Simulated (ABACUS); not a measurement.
# CaF2 (Fluorite) (Fm-3m) in ABACUS: further runs

One crystal, CaF2 (Fluorite), is run at these levels: r2SCAN, LDA; tasks: single point, relaxation of cell and atoms.

Everything below comes from runs of ABACUS 3.10.1. Logs are shortened: lines on timing, memory, paths and dates and some standing lists are left out, and cuts for length are marked.

## Step 1: The crystal as given

The structure is cubic, space group Fm-3m (No. 225). Conventional cell: a = 5.462 Å, b = 5.462 Å, c = 5.462 Å, α = 90.00°, β = 90.00°, γ = 90.00°. Around Ca (site symmetry m-3m) lie 8 F at 2.37 Å. Around F (site symmetry -43m) lie 4 Ca at 2.37 Å.

## Step 2: Single point, r2SCAN

run_abacus.py

```python
"""ABACUS run from a structure file: ASE reads it, the script writes STRU, KPT and INPUT."""
import re
import subprocess
import spglib
from ase import Atoms
from ase.io import read
from ase.units import Bohr

atoms = read("CaF2.cif")
cell, frac, numbers = spglib.standardize_cell((atoms.cell[:], atoms.get_scaled_positions(), atoms.numbers), to_primitive=True, symprec=1e-4)
atoms = Atoms(numbers=numbers, cell=cell, scaled_positions=frac, pbc=True)  # the primitive cell
atoms = atoms[(-atoms.numbers).argsort(kind="stable")]  # ABACUS lists atoms element by element
pseudo = {'Ca': 'Ca_ONCV_PBE-1.2.upf', 'F': 'F_ONCV_PBE-1.2.upf'}
orbital = {}
magmoms = None
kmesh = [5, 5, 5]
params = {
    'suffix': 'CaF2',
    'calculation': 'scf',
    'basis_type': 'pw',
    'pseudo_dir': './',
    'symmetry': 1,
    'dft_functional': 'MGGA_X_R2SCAN+MGGA_C_R2SCAN',
    'ecutwfc': 97,
    'pseudo_rcut': 7,
    'nspin': 1,
    'nbands': 22,
    'ks_solver': 'dav',
    'smearing_method': 'fd',
    'smearing_sigma': 0.00367493,
    'scf_thr': 1e-08,
    'scf_nmax': 100,
    'mixing_type': 'broyden',
    'mixing_beta': 0.7,
    'cal_force': 1,
    'cal_stress': 1,
    'mixing_tau': 1,
    'out_chg': 1,
    'out_pot': 2,
    'out_elf': 1,
}

symbols = atoms.get_chemical_symbols()
elements = list(dict.fromkeys(symbols))
lines = ["ATOMIC_SPECIES"] + [f"{e} {atoms.get_masses()[symbols.index(e)]:.4f} {pseudo[e]}" for e in elements]
if orbital:
    lines += ["", "NUMERICAL_ORBITAL"] + [orbital[e] for e in elements]
lines += ["", "LATTICE_CONSTANT", f"{1 / Bohr:.10f}", "", "LATTICE_VECTORS"]
lines += [" ".join(f"{x:.10f}" for x in v) for v in atoms.cell]
lines += ["", "ATOMIC_POSITIONS", "Direct"]
for e in elements:
    lines += ["", e, "0.0", str(symbols.count(e))]
    for i, p in enumerate(atoms.get_scaled_positions(wrap=False)):
        if symbols[i] == e:
            mag = "" if magmoms is None else " mag " + " ".join(str(x) for x in (magmoms[i] if isinstance(magmoms[i], list) else [magmoms[i]]))
            lines.append(" ".join(f"{x:.10f}" for x in p) + " 1 1 1" + mag)
open("STRU", "w").write("\n".join(lines) + "\n")
open("KPT", "w").write("K_POINTS\n0\nGamma\n%d %d %d 0 0 0\n" % tuple(kmesh))
open("INPUT", "w").write("INPUT_PARAMETERS\n" + "".join(f"{k:<20s}{v}\n" for k, v in params.items()))

done = subprocess.run(['mpirun', '-np', '4', 'abacus'])
if done.returncode:
    raise SystemExit(done.returncode)
log = open("OUT.CaF2/running_scf.log").read()
print("final energy (eV):", re.findall(r"FINAL_ETOT_IS (\S+)", log))
```

CaF2.cif

```cif
data_CaF2
_cell_length_a 5.46200000
_cell_length_b 5.46200000
_cell_length_c 5.46200000
_cell_angle_alpha 90.00000000
_cell_angle_beta 90.00000000
_cell_angle_gamma 90.00000000
_space_group_name_H-M_alt 'Fm-3m'
_space_group_name_Hall '-F 4 2 3'
_space_group_IT_number 225
loop_
_space_group_symop_operation_xyz
'x,y,z'
'-x,-y,-z'
'-y,x,z'
'y,-x,-z'
'-x,-y,z'
'x,y,-z'
'y,-x,z'
'-y,x,-z'
'x,-y,-z'
'-x,y,z'
'-y,-x,-z'
'y,x,z'
'-x,y,-z'
'x,-y,z'
'y,x,-z'
'-y,-x,z'
'z,x,y'
'-z,-x,-y'
'z,-y,x'
'-z,y,-x'
'z,-x,-y'
'-z,x,y'
'z,y,-x'
'-z,-y,x'
'-z,x,-y'
'z,-x,y'
'-z,-y,-x'
'z,y,x'
'-z,-x,y'
'z,x,-y'
'-z,y,x'
'z,-y,-x'
'y,z,x'
'-y,-z,-x'
'x,z,-y'
'-x,-z,y'
'-y,z,-x'
'y,-z,x'
'-x,z,y'
'x,-z,-y'
'-y,-z,x'
'y,z,-x'
'-x,-z,-y'
'x,z,y'
'y,-z,-x'
'-y,z,x'
'x,-z,y'
'-x,z,-y'
'x,y+1/2,z+1/2'
'-x,-y+1/2,-z+1/2'
'-y,x+1/2,z+1/2'
[... 62 lines left out ...]
'-z+1/2,-x,-y+1/2'
'z+1/2,-y,x+1/2'
'-z+1/2,y,-x+1/2'
'z+1/2,-x,-y+1/2'
'-z+1/2,x,y+1/2'
'z+1/2,y,-x+1/2'
'-z+1/2,-y,x+1/2'
'-z+1/2,x,-y+1/2'
'z+1/2,-x,y+1/2'
'-z+1/2,-y,-x+1/2'
'z+1/2,y,x+1/2'
'-z+1/2,-x,y+1/2'
'z+1/2,x,-y+1/2'
'-z+1/2,y,x+1/2'
'z+1/2,-y,-x+1/2'
'y+1/2,z,x+1/2'
'-y+1/2,-z,-x+1/2'
'x+1/2,z,-y+1/2'
'-x+1/2,-z,y+1/2'
'-y+1/2,z,-x+1/2'
'y+1/2,-z,x+1/2'
'-x+1/2,z,y+1/2'
'x+1/2,-z,-y+1/2'
'-y+1/2,-z,x+1/2'
'y+1/2,z,-x+1/2'
'-x+1/2,-z,-y+1/2'
'x+1/2,z,y+1/2'
'y+1/2,-z,-x+1/2'
'-y+1/2,z,x+1/2'
'x+1/2,-z,y+1/2'
'-x+1/2,z,-y+1/2'
'x+1/2,y+1/2,z'
'-x+1/2,-y+1/2,-z'
'-y+1/2,x+1/2,z'
'y+1/2,-x+1/2,-z'
'-x+1/2,-y+1/2,z'
'x+1/2,y+1/2,-z'
'y+1/2,-x+1/2,z'
'-y+1/2,x+1/2,-z'
'x+1/2,-y+1/2,-z'
'-x+1/2,y+1/2,z'
'-y+1/2,-x+1/2,-z'
'y+1/2,x+1/2,z'
'-x+1/2,y+1/2,-z'
'x+1/2,-y+1/2,z'
'y+1/2,x+1/2,-z'
'-y+1/2,-x+1/2,z'
'z+1/2,x+1/2,y'
'-z+1/2,-x+1/2,-y'
'z+1/2,-y+1/2,x'
'-z+1/2,y+1/2,-x'
'z+1/2,-x+1/2,-y'
'-z+1/2,x+1/2,y'
'z+1/2,y+1/2,-x'
'-z+1/2,-y+1/2,x'
'-z+1/2,x+1/2,-y'
'z+1/2,-x+1/2,y'
'-z+1/2,-y+1/2,-x'
'z+1/2,y+1/2,x'
'-z+1/2,-x+1/2,y'
'z+1/2,x+1/2,-y'
'-z+1/2,y+1/2,x'
'z+1/2,-y+1/2,-x'
'y+1/2,z+1/2,x'
'-y+1/2,-z+1/2,-x'
'x+1/2,z+1/2,-y'
'-x+1/2,-z+1/2,y'
'-y+1/2,z+1/2,-x'
'y+1/2,-z+1/2,x'
'-x+1/2,z+1/2,y'
'x+1/2,-z+1/2,-y'
'-y+1/2,-z+1/2,x'
'y+1/2,z+1/2,-x'
'-x+1/2,-z+1/2,-y'
'x+1/2,z+1/2,y'
'y+1/2,-z+1/2,-x'
'-y+1/2,z+1/2,x'
'x+1/2,-z+1/2,y'
'-x+1/2,z+1/2,-y'
loop_
_atom_site_label
_atom_site_type_symbol
_atom_site_symmetry_multiplicity
_atom_site_Wyckoff_symbol
_atom_site_fract_x
_atom_site_fract_y
_atom_site_fract_z
_atom_site_occupancy
Ca1 Ca 4 a 0.0000000000 0.0000000000 0.0000000000 1
F1 F 8 c 0.2500000000 0.2500000000 0.7500000000 1
```

Potentials or basis: SG15 ONCV 1.2 PBE, plane waves.

On the command line:

```bash
OMP_NUM_THREADS=1 python run_abacus.py > log
```

running log:

```text
ABACUS v3.10.1

               Atomic-orbital Based Ab-initio Computation at UStc

 ------------------------------------------------------------------------------------

 READING GENERAL INFORMATION
                           global_out_dir = OUT.CaF2/
                           global_in_card = INPUT
                               pseudo_dir = ./
                              orbital_dir =
                                    DSIZE = 4
                                    GSIZE = 1

 READING UNITCELL INFORMATION
                                    ntype = 2
                  lattice constant (Bohr) = 1.88973
              lattice constant (Angstrom) = 1

 READING ATOM TYPE 1
                               atom label = Ca
                      L=0, number of zeta = 1
                      L=1, number of zeta = 1
                      L=2, number of zeta = 1
             number of atom for this type = 1

 READING ATOM TYPE 2
                               atom label = F
                      L=0, number of zeta = 1
                      L=1, number of zeta = 1
                      L=2, number of zeta = 1
             number of atom for this type = 2

                        TOTAL ATOM NUMBER = 3
DIRECT COORDINATES
    atom                   x                   y                   z     mag                  vx                  vy                  vz
taud_Ca1            0.0000000000        0.0000000000        0.0000000000  0.0000        0.0000000000        0.0000000000        0.0000000000
taud_F1            0.7500000000        0.7500000000        0.7500000000  0.0000        0.0000000000        0.0000000000        0.0000000000
taud_F2            0.2500000000        0.2500000000        0.2500000000  0.0000        0.0000000000        0.0000000000        0.0000000000

                          Volume (Bohr^3) = 274.911
                             Volume (A^3) = 40.7375

 Lattice vectors: (Cartesian coordinate: in unit of a_0)
                   +0              +2.731              +2.731
               +2.731                  +0              +2.731
               +2.731              +2.731                  +0
 Reciprocal vectors: (Cartesian coordinate: in unit of 2 pi/a_0)
            -0.183083           +0.183083           +0.183083
            +0.183083           -0.183083           +0.183083
            +0.183083           +0.183083           -0.183083
 The esolver type has been set to : ksdft_pw

                PAO radial cut off (Bohr) = 7

 Read in pseudopotential file is Ca_ONCV_PBE-1.2.upf
                     pseudopotential type = NC
          exchange-correlation functional = PBE
                 nonlocal core correction = 0
                        valence electrons = 10
                                     lmax = 2
                           number of zeta = 0
                     number of projectors = 6
                           L of projector = 0
                           L of projector = 0
                           L of projector = 1
                           L of projector = 1
                           L of projector = 2
                           L of projector = 2
 XC functional updated to : MGGA_X_R2SCAN+MGGA_C_R2SCAN
          exchange-correlation functional = MGGA_X_R2SCAN+MGGA_C_R2SCAN
                PAO radial cut off (Bohr) = 7

 Read in pseudopotential file is F_ONCV_PBE-1.2.upf
[... 131 lines left out ...]

 SETUP PLANE WAVES FOR WAVE FUNCTIONS
     energy cutoff for wavefunc (unit:Ry) = 97
              fft grid for wave functions = [ 45, 45, 45 ]
                    number of plane waves = 5601
                         number of sticks = 421

 PARALLEL PW FOR WAVE FUNCTIONS
     PROC   COLUMNS(POT)             PW
        1            105           1400
        2            106           1402
        3            105           1399
        4            105           1400
 --------------- sum -------------------
        4            421           5601

 SETUP NONLOCAL PSEUDOPOTENTIALS IN PLANE WAVE BASIS
 Ca non-local projectors:
 projector 1 L=0
 projector 2 L=0
 projector 3 L=1
 projector 4 L=1
 projector 5 L=2
 projector 6 L=2
 F non-local projectors:
 projector 1 L=0
 projector 2 L=0
 projector 3 L=1
 projector 4 L=1
      TOTAL NUMBER OF NONLOCAL PROJECTORS = 34

 Init Non-Local PseudoPotential table :
 Init Non-Local-Pseudopotential done.

                                     npwx = 1122

 -------------------------------------------
 SELF-CONSISTENT
 -------------------------------------------
                                 init_chg = atomic

 PW ALGORITHM --------------- ION=   1  ELEC=   1--------------------------------

 Density error is 0.354503841825
                          Error Threshold = 0.01
----------------------------------------------------------
     Energy           Rydberg                 eV
----------------------------------------------------------
 E_KohnSham     -169.8790618350      -2311.3232118498
 E_Harris       -165.7369141416      -2254.9664012632
 E_Fermi        0.3202352588         4.3570242206
----------------------------------------------------------
[... 75 lines left out ...]
 Density error is 7.91485311133e-09
                          Error Threshold = 7.16006686918e-11
----------------------------------------------------------
     Energy           Rydberg                 eV
----------------------------------------------------------
 E_KohnSham     -170.0011632257      -2312.9844864974
 E_KS(sigma->0) -170.0011632257      -2312.9844864974
 E_Harris       -170.0018129943      -2312.9933270525
 E_band         -15.3821373783       -209.2847157636
 E_one_elec     -65.7920188937       -895.1463398779
 E_Hartree      45.0681861359        613.1841299725
 E_xc           -29.2253531841       -397.6313293666
 E_Ewald        -120.0519772837      -1633.3909472254
 E_entropy(-TS) 0.0000000000         0.0000000000
 E_descf        0.0000000000         0.0000000000
 E_exx          0.0000000000         0.0000000000
 E_Fermi        0.5632234267         7.6630478506
----------------------------------------------------------

 charge density convergence is achieved
 final etot is -2312.9844865 eV
 EFERMI = 7.6630478506 eV
The vacuum level is 9.8372318661 eV

 STATE ENERGY(eV) AND OCCUPATIONS    NSPIN == 1
 1/10 kpoint (Cartesian) = 0.0000 0.0000 0.0000 (1122 pws)
       1       -34.6350      0.0160000
       2       -18.3853      0.0160000
       3       -17.6474      0.0160000
       4       -14.5500      0.0160000
       5       -14.5500      0.0160000
       6       -14.5500      0.0160000
[... 134 lines left out ...]
      21        23.3935        0.00000
      22        24.1667        0.00000

[... levels at 4 further k points ...]

------------------------------------------------------------------------------------------
 TOTAL-FORCE (eV/Angstrom)
------------------------------------------------------------------------------------------
                       Ca1         0.0000000000         0.0000000000         0.0000000000
                        F1         0.0000000000         0.0000000000         0.0000000000
                        F2         0.0000000000         0.0000000000         0.0000000000
------------------------------------------------------------------------------------------

----------------------------------------------------------------
 TOTAL-STRESS (KBAR)
----------------------------------------------------------------
       -14.6384827595         0.0000000000         0.0000000000
         0.0000000000       -14.6384827595        -0.0000000000
         0.0000000000        -0.0000000000       -14.6384827595
----------------------------------------------------------------
 TOTAL-PRESSURE: -14.638483 KBAR

 --------------------------------------------
 !FINAL_ETOT_IS -2312.9844864973842959 eV
 --------------------------------------------
```

Run time: 24 s. Hardware: 4 MPI ranks of Intel Xeon Platinum 8259CL at 2.50GHz (Skylake/Cascade Lake), shared host; peak memory 0.36 GiB.

What came out:

- Free energy: -2312.9845 eV
- Pressure: -1.5 GPa
- Band gap on the k mesh: 7.99 eV, indirect (least direct gap 8.19 eV)

Caveat: the potentials were made for another functional, which shifts forces and pressure; an odd mesh through Γ misses points on the zone boundary, where band edges often lie.

[end of part 1 of 2]
